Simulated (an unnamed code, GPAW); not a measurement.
**TaRu: 3 runs at one level of theory**

```
Ta Ru
1.0
     1.65412   -2.34161    0.00000
     1.65412    2.34161    0.00000
     0.00000    0.00000    4.16242
Ta Ru
1 1
Direct
  0.50000 0.50000 0.50000
  0.00000 0.00000 0.00000
```

The cell comes from a database or a generator and needn't be the stable form of this composition.

Alike in all runs: task band structure; functional PBEsol; k mesh 10 × 10 × 7; occupations fermi-dirac, width 0.05 eV; no spin polarisation; no spin-orbit coupling. Pressure is positive in compression and, in plane waves, holds the error of the finite cutoff, which the unnamed code's Pulay term estimates and takes out.

```
                           program and potentials  plane-wave cutoff (eV)  notes  band gap (eV)  pressure (GPa)
GPAW, PAW data sets generated for this functional                     600      -         no gap           -8.60
  unnamed, all-electron LAPW, scalar-relativistic                       -      -         no gap           -8.70
       unnamed, PAW datasets made for the crystal                     280      -         no gap           -8.70
```

None finds a gap. The pressure spans -8.70 (unnamed code, PAW datasets made for the crystal) to -8.60 GPa (GPAW, PAW data sets generated for this functional), with all-electron results at -8.70.

The functional is the same throughout but for its coding, so the spread measures potentials, basis and numerics; runs on potential files found faulty are left out.

Wall time of the runs with 2 atoms in the input: PBEsol band structure in the unnamed code (2 runs), 56 to 83 s each. They ran on one thread of Arm Neoverse V1 or Intel Xeon Platinum 8259CL (Skylake/Cascade Lake). Each time covers all that its run computed. The hosts were shared, so the times are rough. The unnamed code was a development build.
